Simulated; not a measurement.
input.yaml

```yaml
crystal:
  lattice:
    - [0.0, 3.9317842975, 3.9317842975]
    - [3.9317842975, 0.0, 3.9317842975]
    - [3.9317842975, 3.9317842975, 0.0]
  atoms:
    - { symbol: Ca, position: [0.0, 0.0, 0.0] }
    - { symbol: Au, position: [0.75, 0.75, 0.75] }
    - { symbol: Au, position: [0.3752975651, 0.8741073047, 0.3752975651] }
    - { symbol: Au, position: [0.3752975651, 0.3752975651, 0.8741073047] }
    - { symbol: Au, position: [0.3752975651, 0.3752975651, 0.3752975651] }
    - { symbol: Au, position: [0.8741073047, 0.3752975651, 0.3752975651] }
basis:
  ecutwfc: 420
kpoints:
  mp_grid: { grid: [8, 8, 8] }
hamiltonian:
  xc: pbe
  dispersion: d3bj
scf:
  occupations: { method: gaussian, width: 0.1 }
output:
  forces: true
  stress: true
  eigenvalues: true
relax:
  adjacent_minimum: "off"
  f_tol: 0.005
  max_steps: 50
  cell: { stress_tol: 0.05 }
```

Run as
```bash
dft run input.yaml --threads 1 --pin off --max-ram 2560MiB --backend cpu --events-out ev --progress --plain --runs-dir out
```

Level of theory: DFT PBE+D3(BJ), scalar-relativistic, plane waves, PAW.

Part of what the program printed, abridged (iterations and final results):

```
SCF iter   1: F=—  HF=-67569.273092 eV  |F-HF|=—  |Δ(HF+E_count)|=         —  Δρ=1.98e-3  dr2=6.13e-3  ethr=1.77e-3  ⟨swp⟩=8.2  Hψ=7724  notcnv=0  defer=11
SCF iter   2: F=—  HF=-67569.274406 eV  |F-HF|=—  |Δ(HF+E_count)|=   1.31e-3  Δρ=8.99e-4  dr2=4.94e-4  ethr=5.84e-6  ⟨swp⟩=2.3  Hψ=2943  notcnv=0  defer=15
SCF iter   3: F=—  HF=-67569.274636 eV  |F-HF|=—  |Δ(HF+E_count)|=   2.30e-4  Δρ=4.55e-4  dr2=2.13e-4  ethr=4.70e-7  ⟨swp⟩=2.0  Hψ=3024  notcnv=0  defer=15
SCF iter   4: F=—  HF=-67569.274700 eV  |F-HF|=—  |Δ(HF+E_count)|=   6.41e-5  Δρ=9.99e-5  dr2=3.20e-5  ethr=2.02e-7  ⟨swp⟩=2.0  Hψ=3139  notcnv=0  defer=15
SCF iter   5: F=—  HF=-67569.274651 eV  |F-HF|=—  |Δ(HF+E_count)|=   4.92e-5  Δρ=5.12e-5  dr2=7.03e-6  ethr=3.05e-8  ⟨swp⟩=2.5  Hψ=2574  notcnv=0  defer=15
SCF iter   6: F=—  HF=-67569.274650 eV  |F-HF|=—  |Δ(HF+E_count)|=   9.97e-7  Δρ=1.61e-5  dr2=7.64e-7  ethr=6.69e-9  ⟨swp⟩=2.1  Hψ=2485  notcnv=0  defer=15
SCF iter   7: F=—  HF=-67569.274650 eV  |F-HF|=—  |Δ(HF+E_count)|=   1.85e-7  Δρ=5.70e-6  dr2=1.03e-7  ethr=7.27e-10  ⟨swp⟩=2.1  Hψ=2353  notcnv=0  defer=15
SCF iter   8: F=-67569.274650 eV  HF=-67569.274650 eV  |F-HF|=3.77e-9  |Δ(HF+E_count)|=   3.28e-8  Δρ=1.73e-6  dr2=6.12e-9  ethr=9.52e-11  ⟨swp⟩=8.6  Hψ=6866  notcnv=0
SCF 1 converged in 8 iterations: F = -67569.274650 eV  dr2 = 6.12e-9
relax step   1: F+E_penalty+E_count = -67569.27464969 eV  Δ(F+E_penalty+E_count) = +0.000e0 eV  max|allowed force component| = 1.544e-3 eV/Å  Δτ_max = 0.0000 Å  P = -4.429 GPa  Ω = 121.562 Å³  (8 SCF iters, dr2 threshold 1.00e-7 eV, accepted)
Crystal: 6 atoms, lattice volume = 111.321 Å³
Basis set: ecut = 420 eV, 2109 PW (Γ), exchange–correlation on 80×80×80 points (8 copies of the dense FFT grid, shifted against one another)
Initial density: handed on by an earlier stage of this run
Initial wavefunctions: those handed on with the density
SCF iter   1: F=—  HF=-67569.365330 eV  |F-HF|=—  |Δ(HF+E_count)|=         —  Δρ=1.20e-2  dr2=3.70e-1  ethr=3.45e-4  ⟨swp⟩=1.1  Hψ=7576  notcnv=0
SCF iter   2: F=—  HF=-67569.294629 eV  |F-HF|=—  |Δ(HF+E_count)|=   7.07e-2  Δρ=5.90e-3  dr2=1.13e-1  ethr=3.45e-4  ⟨swp⟩=2.0  Hψ=2089  notcnv=0
SCF iter   3: F=—  HF=-67569.265101 eV  |F-HF|=—  |Δ(HF+E_count)|=   2.95e-2  Δρ=2.18e-3  dr2=1.56e-2  ethr=1.07e-4  ⟨swp⟩=2.1  Hψ=2545  notcnv=0
SCF iter   4: F=—  HF=-67569.259753 eV  |F-HF|=—  |Δ(HF+E_count)|=   5.35e-3  Δρ=6.55e-4  dr2=8.09e-4  ethr=1.49e-5  ⟨swp⟩=2.2  Hψ=2589  notcnv=0
SCF iter   5: F=—  HF=-67569.259610 eV  |F-HF|=—  |Δ(HF+E_count)|=   1.43e-4  Δρ=1.81e-4  dr2=4.23e-5  ethr=7.71e-7  ⟨swp⟩=2.1  Hψ=2753  notcnv=0
SCF iter   6: F=—  HF=-67569.259647 eV  |F-HF|=—  |Δ(HF+E_count)|=   3.75e-5  Δρ=6.21e-5  dr2=4.11e-6  ethr=4.03e-8  ⟨swp⟩=2.0  Hψ=3230  notcnv=0
SCF iter   7: F=-67569.259647 eV  HF=-67569.259647 eV  |F-HF|=1.79e-7  |Δ(HF+E_count)|=   1.56e-7  Δρ=1.63e-5  dr2=4.32e-7  ethr=5.71e-10  ⟨swp⟩=7.2  Hψ=7661  notcnv=0
SCF 2 converged in 7 iterations: F = -67569.259647 eV  dr2 = 4.32e-7
relax step   2: F+E_penalty+E_count = -67569.25964716 eV  Δ(F+E_penalty+E_count) = +1.500e-2 eV  max|allowed force component| = 3.023e-2 eV/Å  Δτ_max = 0.0018 Å  P = +5.989 GPa  Ω = 111.321 Å³  energy of the carried Pulay correction = +3.052e-3 eV  (7 SCF iters, dr2 threshold 6.00e-7 eV, rejected (line search))
Crystal: 6 atoms, lattice volume = 116.987 Å³
Basis set: ecut = 420 eV, 2277 PW (Γ), exchange–correlation on 80×80×80 points (8 copies of the dense FFT grid, shifted against one another)
SCF iter   1: F=—  HF=-67569.384471 eV  |F-HF|=—  |Δ(HF+E_count)|=         —  Δρ=6.47e-3  dr2=1.15e-1  ethr=1.10e-4  ⟨swp⟩=1.7  Hψ=8879  notcnv=0
SCF iter   2: F=—  HF=-67569.362338 eV  |F-HF|=—  |Δ(HF+E_count)|=   2.21e-2  Δρ=3.36e-3  dr2=3.92e-2  ethr=1.10e-4  ⟨swp⟩=2.0  Hψ=1999  notcnv=0
SCF iter   3: F=—  HF=-67569.351235 eV  |F-HF|=—  |Δ(HF+E_count)|=   1.11e-2  Δρ=1.23e-3  dr2=6.19e-3  ethr=3.73e-5  ⟨swp⟩=2.0  Hψ=2293  notcnv=0
SCF iter   4: F=—  HF=-67569.349038 eV  |F-HF|=—  |Δ(HF+E_count)|=   2.20e-3  Δρ=4.27e-4  dr2=3.62e-4  ethr=5.90e-6  ⟨swp⟩=2.1  Hψ=2545  notcnv=0
SCF iter   5: F=—  HF=-67569.348947 eV  |F-HF|=—  |Δ(HF+E_count)|=   9.08e-5  Δρ=1.46e-4  dr2=2.27e-5  ethr=3.45e-7  ⟨swp⟩=2.0  Hψ=2735  notcnv=0
SCF iter   6: F=—  HF=-67569.348959 eV  |F-HF|=—  |Δ(HF+E_count)|=   1.11e-5  Δρ=2.81e-5  dr2=1.16e-6  ethr=2.17e-8  ⟨swp⟩=2.0  Hψ=2855  notcnv=0
SCF iter   7: F=—  HF=-67569.348930 eV  |F-HF|=—  |Δ(HF+E_count)|=   2.83e-5  Δρ=1.18e-5  dr2=2.25e-7  ethr=1.10e-9  ⟨swp⟩=2.1  Hψ=3205  notcnv=0
SCF iter   8: F=—  HF=-67569.348930 eV  |F-HF|=—  |Δ(HF+E_count)|=   3.35e-8  Δρ=3.38e-6  dr2=1.17e-8  ethr=2.14e-10  ⟨swp⟩=2.0  Hψ=2615  notcnv=0
SCF iter   9: F=—  HF=-67569.348930 eV  |F-HF|=—  |Δ(HF+E_count)|=   1.48e-9  Δρ=1.06e-6  dr2=1.72e-9  ethr=1.12e-11  ⟨swp⟩=2.0  Hψ=3228  notcnv=0
SCF iter  10: F=—  HF=-67569.348930 eV  |F-HF|=—  |Δ(HF+E_count)|=  2.04e-10  Δρ=2.27e-7  dr2=7.93e-11  ethr=1.64e-12  ⟨swp⟩=2.0  Hψ=2652  notcnv=0
SCF iter  11: F=-67569.348930 eV  HF=-67569.348930 eV  |F-HF|=2.91e-11  |Δ(HF+E_count)|=    0.00e0  Δρ=6.39e-8  dr2=7.38e-12  ethr=1.00e-12  ⟨swp⟩=4.1  Hψ=5741  notcnv=0
SCF 3 converged in 11 iterations: F = -67569.348930 eV  dr2 = 7.38e-12
relax step   3: F+E_penalty+E_count = -67569.34893020 eV  Δ(F+E_penalty+E_count) = -7.428e-2 eV  max|allowed force component| = 3.801e-3 eV/Å  Δτ_max = 0.0002 Å  P = -0.508 GPa  Ω = 116.987 Å³  energy of the carried Pulay correction = +1.331e-3 eV  (11 SCF iters, accepted)
Crystal: 6 atoms, lattice volume = 116.419 Å³
Basis set: ecut = 420 eV, 2229 PW (Γ), exchange–correlation on 80×80×80 points (8 copies of the dense FFT grid, shifted against one another)
SCF iter   1: F=—  HF=-67569.350220 eV  |F-HF|=—  |Δ(HF+E_count)|=         —  Δρ=6.40e-4  dr2=1.11e-3  ethr=8.01e-7  ⟨swp⟩=2.3  Hψ=7354  notcnv=0
SCF iter   2: F=—  HF=-67569.350005 eV  |F-HF|=—  |Δ(HF+E_count)|=   2.15e-4  Δρ=3.20e-4  dr2=3.50e-4  ethr=8.01e-7  ⟨swp⟩=1.2  Hψ=1992  notcnv=0
SCF iter   3: F=—  HF=-67569.349933 eV  |F-HF|=—  |Δ(HF+E_count)|=   7.18e-5  Δρ=1.20e-4  dr2=6.08e-5  ethr=3.33e-7  ⟨swp⟩=1.4  Hψ=1941  notcnv=0
SCF iter   4: F=—  HF=-67569.349912 eV  |F-HF|=—  |Δ(HF+E_count)|=   2.15e-5  Δρ=4.51e-5  dr2=3.76e-6  ethr=5.79e-8  ⟨swp⟩=2.0  Hψ=2430  notcnv=0
SCF iter   5: F=-67569.349910 eV  HF=-67569.349911 eV  |F-HF|=1.32e-7  |Δ(HF+E_count)|=   9.56e-7  Δρ=1.59e-5  dr2=2.68e-7  ethr=5.71e-10  ⟨swp⟩=6.2  Hψ=7025  notcnv=0
SCF 4 converged in 5 iterations: F = -67569.349910 eV  dr2 = 2.68e-7
relax step   4: F+E_penalty+E_count = -67569.34991047 eV  Δ(F+E_penalty+E_count) = -9.803e-4 eV  max|allowed force component| = 4.833e-4 eV/Å  Δτ_max = 0.0002 Å  P = +0.054 GPa  Ω = 116.419 Å³  energy of the carried Pulay correction = +1.500e-3 eV  (5 SCF iters, dr2 threshold 6.00e-7 eV, accepted)
Crystal: 6 atoms, lattice volume = 116.472 Å³
SCF iter   1: F=—  HF=-67569.349906 eV  |F-HF|=—  |Δ(HF+E_count)|=         —  Δρ=5.50e-5  dr2=7.48e-6  ethr=5.28e-9  ⟨swp⟩=2.1  Hψ=7017  notcnv=0
SCF iter   2: F=—  HF=-67569.349905 eV  |F-HF|=—  |Δ(HF+E_count)|=   1.48e-6  Δρ=3.04e-5  dr2=2.46e-6  ethr=5.28e-9  ⟨swp⟩=1.1  Hψ=1831  notcnv=0
SCF iter   3: F=—  HF=-67569.349904 eV  |F-HF|=—  |Δ(HF+E_count)|=   6.52e-7  Δρ=9.01e-6  dr2=3.35e-7  ethr=2.35e-9  ⟨swp⟩=1.6  Hψ=1949  notcnv=0
SCF iter   4: F=—  HF=-67569.349904 eV  |F-HF|=—  |Δ(HF+E_count)|=   1.13e-7  Δρ=3.75e-6  dr2=2.91e-8  ethr=3.19e-10  ⟨swp⟩=2.0  Hψ=2230  notcnv=0
SCF iter   5: F=-67569.349904 eV  HF=-67569.349904 eV  |F-HF|=9.60e-10  |Δ(HF+E_count)|=   7.58e-9  Δρ=1.42e-6  dr2=2.27e-9  ethr=6.89e-12  ⟨swp⟩=4.1  Hψ=5829  notcnv=0
SCF 5 converged in 5 iterations: F = -67569.349904 eV  dr2 = 2.27e-9
relax step   5: F+E_penalty+E_count = -67569.34990403 eV  Δ(F+E_penalty+E_count) = +6.445e-6 eV  max|allowed force component| = 1.753e-4 eV/Å  Δτ_max = 0.0000 Å  P = +0.001 GPa  Ω = 116.472 Å³  energy of the carried Pulay correction = +1.484e-3 eV  (5 SCF iters, dr2 threshold 7.24e-9 eV, accepted)
Initial wavefunctions: pseudopotential atomic-orbital guess (no wavefunctions were taken with the density)
SCF iter   1: F=—  HF=-67569.348453 eV  |F-HF|=—  |Δ(HF+E_count)|=         —  Δρ=1.05e-4  dr2=2.23e-6  ethr=1.44e-6  ⟨swp⟩=2.8  Hψ=11336  notcnv=0
SCF iter   2: F=—  HF=-67569.348346 eV  |F-HF|=—  |Δ(HF+E_count)|=   1.08e-4  Δρ=5.27e-5  dr2=5.12e-7  ethr=2.13e-9  ⟨swp⟩=2.3  Hψ=3354  notcnv=0
SCF iter   3: F=—  HF=-67569.348346 eV  |F-HF|=—  |Δ(HF+E_count)|=   3.73e-7  Δρ=8.91e-6  dr2=1.43e-8  ethr=4.87e-10  ⟨swp⟩=2.5  Hψ=3342  notcnv=0
SCF iter   4: F=—  HF=-67569.348346 eV  |F-HF|=—  |Δ(HF+E_count)|=   1.69e-8  Δρ=7.44e-7  dr2=4.25e-10  ethr=1.36e-11  ⟨swp⟩=2.0  Hψ=3345  notcnv=0
SCF iter   5: F=-67569.348346 eV  HF=-67569.348346 eV  |F-HF|=0.00e0  |Δ(HF+E_count)|=  2.33e-10  Δρ=1.27e-7  dr2=2.35e-11  ethr=1.00e-12  ⟨swp⟩=5.3  Hψ=6931  notcnv=0
SCF 6 converged in 5 iterations: F = -67569.348346 eV  dr2 = 2.35e-11
SCF converged after 5 iterations
Free energy (F): -67569.348346 eV
Harris-Foulkes:  -67569.348346 eV  (|F-HF|=0.00e0)
Internal energy: -67569.339446 eV  (E = F + TS)
E sigma→0 (E₀):  -67569.343896 eV
Entropy (-TS):   -0.008900 eV (-1.483 meV/atom)
Fermi energy:    17.129332 eV
--- Per-component energies (eV) ---
  E_band       = -1446.192728
  E_kinetic    = 3304.459612
  E_local      = -11198.372022  (includes V_loc(G=0)·N_el)
  E_nonlocal   = 429.650731
  E_hartree    = 4719.812589
  E_xc         = -1280.028536
  E_vxc        = -1550.903609  (∫ρ·V_xc dr)
  E_paw        = -49390.104483  (= ΣΔE_a)
  E_vpaw       = -1870.659771  (= ΣTr[D̂ρ^β])
  E_aug_tail   = 0.006961  (compensation charges beyond the density's cutoff)
  E_ewald      = -14151.382328
  E_disp       = -3.381971  (pairwise vdW)
  E_smearing   = -0.008900  (= −TS)
--- Forces (eV/Å), atoms counted from 1 ---
  atom   1  Ca     0.00000000     0.00000000     0.00000000
  atom   2  Au     0.00000000     0.00000000     0.00000000
  atom   3  Au     0.00018382    -0.00018382     0.00018382
  atom   4  Au     0.00018382     0.00018382    -0.00018382
  atom   5  Au    -0.00018382    -0.00018382    -0.00018382
  atom   6  Au    -0.00018382     0.00018382     0.00018382
--- Stress (GPa, compression-positive) ---
        0.006262       0.000000       0.000000
        0.000000       0.006262       0.000000
        0.000000       0.000000       0.006262
  P = ⅓ Tr σ = 0.0063 GPa (0.063 kbar)
--- Band table (eV; the first three rows and the last of 29) ---
  k-point 0: bands = ["-88.8155", "-88.7977", "-88.7977", "-88.7977", "-88.0528", "-40.5421", "-40.3353", "-40.3353", "-40.3353", "-40.2541", "-40.2541", "-40.1561", "-40.1561", "-40.1561", "-40.1411", "-40.1411", "-40.1411", "-39.5019", "-39.5019", "-39.5019", "-24.1219", "-5.1507", "-5.1507", "-5.1507", "7.5605", "9.7088", "10.1251", "10.1251", "10.1251", "11.0251", "11.0251", "11.3949", "11.3949", "11.3949", "12.9806", "12.9806", "13.0585", "13.0585", "13.0585", "13.6018", "13.6018", "13.6018", "13.9329", "13.9329", "13.9837", "13.9837", "13.9837", "15.4266", "15.4266", "15.4266", "16.5368", "17.2170", "17.2170", "17.2170", "18.7583", "19.1445", "19.1445", "20.6800", "20.6800", "20.6800", ...
  k-point 1: bands = ["-88.8150", "-88.7983", "-88.7977", "-88.7977", "-88.0528", "-40.5341", "-40.3346", "-40.3319", "-40.3319", "-40.2522", "-40.2522", "-40.1652", "-40.1581", "-40.1581", "-40.1444", "-40.1444", "-40.1411", "-39.5019", "-39.5019", "-39.5019", "-24.1219", "-5.1516", "-5.1506", "-5.1506", "7.6937", "9.8049", "10.1628", "10.1973", "10.1973", "11.0708", "11.0708", "11.3466", "11.4392", "11.4392", "12.9144", "12.9144", "13.0004", "13.0761", "13.0761", "13.5388", "13.5388", "13.5954", "13.7792", "13.7792", "13.8244", "14.1445", "14.1445", "15.1271", "15.1271", "15.4265", "15.7771", "17.1313", "17.3397", "17.3397", "19.0372", "19.1311", "19.1311", "20.8305", "20.8305", "21.1072", ...
  k-point 2: bands = ["-88.8137", "-88.7996", "-88.7977", "-88.7977", "-88.0528", "-40.5131", "-40.3321", "-40.3237", "-40.3237", "-40.2458", "-40.2458", "-40.1894", "-40.1685", "-40.1685", "-40.1489", "-40.1489", "-40.1411", "-39.5020", "-39.5018", "-39.5018", "-24.1218", "-5.1537", "-5.1505", "-5.1505", "8.0566", "10.0542", "10.3004", "10.3770", "10.3770", "11.2121", "11.2121", "11.2403", "11.5824", "11.5824", "12.7434", "12.7801", "12.7801", "12.9611", "12.9611", "13.4230", "13.4462", "13.4462", "13.5801", "13.7046", "13.7046", "14.2090", "14.2090", "14.5494", "14.5494", "14.5649", "15.4264", "16.8564", "17.5371", "17.5371", "19.1391", "19.1391", "19.5796", "20.9673", "20.9673", "21.1717" ...
  k-point 28: bands = ["-88.8069", "-88.8064", "-88.7978", "-88.7978", "-88.0528", "-40.4101", "-40.4042", "-40.2829", "-40.2819", "-40.2366", "-40.2331", "-40.2153", "-40.2137", "-40.1729", "-40.1721", "-40.1649", "-40.1649", "-39.5021", "-39.5019", "-39.5019", "-24.1215", "-5.1542", "-5.1527", "-5.1516", "9.8845", "9.9222", "10.8575", "11.0136", "11.2373", "11.3508", "11.3617", "11.4806", "11.8125", "11.8646", "12.1254", "12.2032", "12.3383", "12.3647", "12.4239", "12.7188", "12.9787", "13.0267", "13.2101", "13.2807", "13.7626", "13.9112", "14.0106", "14.1483", "14.2243", "14.5107", "14.5702", "14.8932", "15.6486", "18.9420", "19.0557", "20.0512", "20.2028", "20.6333", "21.6552", "21.7739" ...
--- Relaxed structure (5 steps of the walk, 4 accepted, 1 SCFs on fresh bases) ---
  F+E_penalty+E_count = -67569.34834617 eV   max|allowed force component| = 1.838e-4 eV/Å   (the final SCF, on the basis selected at the relaxed cell)
  cell:  # Å, volume = 116.4718 Å³
    - [0.0, 3.87611729, 3.87611729]
    - [3.87611729, 0.0, 3.87611729]
    - [3.87611729, 3.87611729, 0.0]
  atoms:
    - { symbol: Ca, position: [0.0, 0.0, 0.0] }
    - { symbol: Au, position: [0.75, 0.75, 0.75] }
    - { symbol: Au, position: [0.37526989, 0.87419032, 0.37526989] }
    - { symbol: Au, position: [0.37526989, 0.37526989, 0.87419032] }
    - { symbol: Au, position: [0.37526989, 0.37526989, 0.37526989] }
    - { symbol: Au, position: [0.87419032, 0.37526989, 0.37526989] }
```

The relaxation met its thresholds.

Time: 2.3 min on 1 thread of Arm Neoverse V1 (shared host), peak memory 0.45 GiB.

Spin–orbit coupling is left out, which can shift energies with elements as heavy as these.